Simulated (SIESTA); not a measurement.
BiTe3:

```
Bi Te
1.0
     2.15840    1.24615    8.29153
    -2.15840    1.24615    8.29153
     0.00000   -2.49230    8.29153
Bi Te
1 3
Direct
  0.60743 0.60743 0.60743
  0.19482 0.19482 0.19482
  0.02272 0.02272 0.02272
  0.77652 0.77652 0.77652
```

The cell comes from a database or a generator and needn't be the stable form of this composition.

Base run:

- Program: SIESTA 5.4.2
- Functional: LDA
- Potentials or basis: PseudoDojo 0.4 standard (LDA files)
- Basis: DZP (energy shift 0.003 Ry; two zetas on semicore shells)
- Grid cutoff: 500 Ry
- Energy shift: 0.003 Ry
- k mesh: 7 × 7 × 7
- Occupations: fermi-dirac, width 0.05 eV
- Spin: no spin polarisation

Its results: band gap on the k mesh none (metal or under the smearing width); pressure -2.6 GPa; largest force 0.123 eV/Å.

**Question.** The run is repeated on the same cell with these changes: functional from LDA to PBEsol; potentials or basis from PseudoDojo 0.4 standard (LDA files) to PseudoDojo 0.4 standard (PBEsol files). What comes out?

**Answer.** Band gap on the k mesh none (metal or under the smearing width); pressure -1.6 GPa; largest force 0.090 eV/Å.

Caveats: spin-orbit coupling is left out, which moves the levels of the heavy elements; the basis of atomic orbitals isn't converged, which shifts pressures, moduli and gaps.

Not every run made on this cell is shown here.

Wall-clock times with 4 atoms in the input: PBEsol band structure, 2.5 min; LDA band structure, 2.5 min. They ran on one thread of Intel Xeon 6975P-C (Granite Rapids). Launch command: `siesta BiTe3.fdf > BiTe3.out 2>&1`. Each time covers all that its run computed. The hosts were shared, so the times are rough.
